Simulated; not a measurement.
NiS2 (Vaesite):

```xyz
12
Lattice="5.6873 0.0000 0.0000 0.0000 5.6873 0.0000 0.0000 0.0000 5.6873" Properties=species:S:1:pos:R:3 pbc="T T T"
Ni    0.0000    2.8436    2.8436
Ni    2.8436    2.8436    0.0000
Ni    2.8436    0.0000    2.8436
Ni    0.0000    0.0000    0.0000
S     2.2493    0.5943    5.0930
S     0.5943    5.0930    2.2493
S     5.0930    2.2493    0.5943
S     3.4380    3.4380    3.4380
S     3.4380    5.0930    0.5943
S     5.0930    0.5943    3.4380
S     0.5943    3.4380    5.0930
S     2.2493    2.2493    2.2493
```

Base run:

```yaml
Program: an electronic-structure code
Functional: PBE
Potentials_or_basis: built-in PAW
Cutoff: "420 eV (not typed: the program's choice for these potentials)"
k_mesh: 4 × 4 × 4
Occupations: fermi-dirac, width 0.05 eV
Spin: collinear spin, ferromagnetic start
Starting_moments: "[0.5, 0.5, 0.5, 0.5, 0.0, 0.0, 0.0, 0.0, 0.0, 0.0, 0.0, 0.0] μB"
Fixed_moment: 2 μB
```

Its results: pressure -2.3 GPa; site moments Ni +0.37; S +0.04 μB; largest force 0.345 eV/Å.

After a change of settings the same cell gave: pressure 1.4 GPa; site moments Ni +1.31; S +0.20 μB; largest force 0.576 eV/Å. Which change was it?
A. fixed moment from 2 μB to 6 μB; moments at the start from [0.5, 0.5, 0.5, 0.5, 0.0, 0.0, 0.0, 0.0, to [1.5, 1.5, 1.5, 1.5, 0.0, 0.0, 0.0, 0.0,
B. fixed moment from 2 μB to 1 μB; moments at the start from [0.5, 0.5, 0.5, 0.5, 0.0, 0.0, 0.0, 0.0, to [0.25, 0.25, 0.25, 0.25, 0.0, 0.0, 0.0, 
C. fixed moment from 2 μB to 3 μB; moments at the start from [0.5, 0.5, 0.5, 0.5, 0.0, 0.0, 0.0, 0.0, to [0.75, 0.75, 0.75, 0.75, 0.0, 0.0, 0.0, 
D. fixed moment from 2 μB to 8 μB; moments at the start from [0.5, 0.5, 0.5, 0.5, 0.0, 0.0, 0.0, 0.0, to [2.0, 2.0, 2.0, 2.0, 0.0, 0.0, 0.0, 0.0,

D.

Caveats: the total moment is fixed, so each spin has its own Fermi level; the thresholds are loose for stress.

Time and hardware: 7 timed runs behind this (PBE single point; inputs of 12 atoms) needed 7.3 to 9.5 s of wall time each (median 7.4 s), on 4 threads of Arm Neoverse V1. Launch command: `dft run input.yaml --threads 4 --pin off --max-ram 11264MiB --backend cpu --events-out ev --progress --plain --runs-dir out`. The hosts were shared with other jobs. The program was a development build.
